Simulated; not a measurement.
Crystal: SnAs.

```
Sn As
1.0
     0.00000    2.84050    2.84050
     2.84050    0.00000    2.84050
     2.84050    2.84050    0.00000
Sn As
1 1
Direct
  0.00000 0.00000 0.00000
  0.50000 0.50000 0.50000
```

| Property | Result |
| --- | --- |
| Program | unnamed code |
| Task | relaxation of cell and atoms |
| Functional | revPBE |
| Potentials or basis | all-electron LAPW, scalar-relativistic |
| Basis error allowed | 0.001 eV/atom |
| k mesh | 8 × 8 × 8 |
| Occupations | fermi-dirac, width 0.05 eV |
| Spin | no spin polarisation |

At the start: volume 22.92 Å³/atom.

Question: Where does the relaxation end?

Answer: Over 5 steps the energy falls by 35.9 meV/atom and the volume is 24.96 Å³/atom (+8.9 %); space group Fm-3m (No. 225, to 0.05 Å).

The path:
```csv
step,energy change (eV),largest force (eV/Å),volume (Å³)
1,0.0000,0.0000,45.84
2,-0.0419,0.0000,52.87
3,-0.0711,0.0000,50.31
4,-0.0718,0.0000,49.91
5,-0.0718,0.0000,49.91
```

Final structure:
```xyz
2
Lattice="0.0000 2.9223 2.9223 2.9223 0.0000 2.9223 2.9223 2.9223 0.0000" Properties=species:S:1:pos:R:3 pbc="T T T"
Sn    0.0000    0.0000    0.0000
As    2.9223    2.9223    2.9223
```

Run time: the revPBE cell relaxation behind this (2 atoms in its input) took 27 s (wall time) on one thread of Arm Neoverse V1, with a peak memory of 0.32 GiB. Launch command: `dft run input.yaml --threads 1 --pin off --max-ram 3072MiB --backend cpu --events-out ev --progress --plain --runs-dir out`. The host was shared with other jobs. The program was a development build.
